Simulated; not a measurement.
# Generalised stacking fault in Si

These are results of an electronic-structure code, DFT r2SCAN, scalar-relativistic, plane waves, PAW, not measurements. Settings: plane waves to 500 eV, k-mesh 26×26×6 (Γ-centred), Gaussian smearing 0.15 eV. No spin polarisation. Energies are free energies at this smearing, counted from the undisturbed cell; pressure is positive in compression.

Reference structure (relaxed at this level; this form isn't the usual structure):

```yaml
crystal:
  lattice:
    - [-2.62900, 0.00000, 0.00000]
    - [-1.31450, -2.27678, 0.00000]
    - [0.00000, 0.00000, 9.97520]
  atoms:
    - { symbol: Si, position: [0.00000, 0.00000, 0.87500] }
    - { symbol: Si, position: [0.00000, 0.00000, 0.12500] }
    - { symbol: Si, position: [0.00000, 0.00000, 0.37500] }
    - { symbol: Si, position: [0.00000, 0.00000, 0.62500] }
```

The cut lies on the cell's a–b face, a (0 0 1) plane (indices in the standard cell, whose axes needn't be the Cartesian ones shown) of area 5.99 Å², between layers 2.49 Å apart. Vector c is tilted by f times 1·a + 0·b (length 2.629 Å) with the atoms' Cartesian places fixed: one unrelaxed fault a cell. The cell is metallic on the mesh throughout.

```
     f  γ (mJ/m²) shear traction, the slope of γ along the slip (GPa)
0.0000          0                                                  0.0
0.1000         82                                                  6.2
0.2000        316                                                 11.3
0.3000        646                                                 12.8
0.4000        937                                                  8.3
0.5000          ?                                                    ?
```

By symmetry 0.6000 repeats 0.4000, 0.8000 repeats 0.2000, 0.7000 repeats 0.3000, 0.9000 repeats 0.1000 in energy, with the opposite slope along the path.

(1) Give the withheld values.

## Answers

(1) γ (mJ/m²) at f = 0.5000: 1047; shear traction, the slope of γ along the slip (GPa) at f = 0.5000: 0.1.

Cost: 6 runs of about 4.9 core-minutes in all, on AMD EPYC 9R45 (Zen 5) (shared hosts).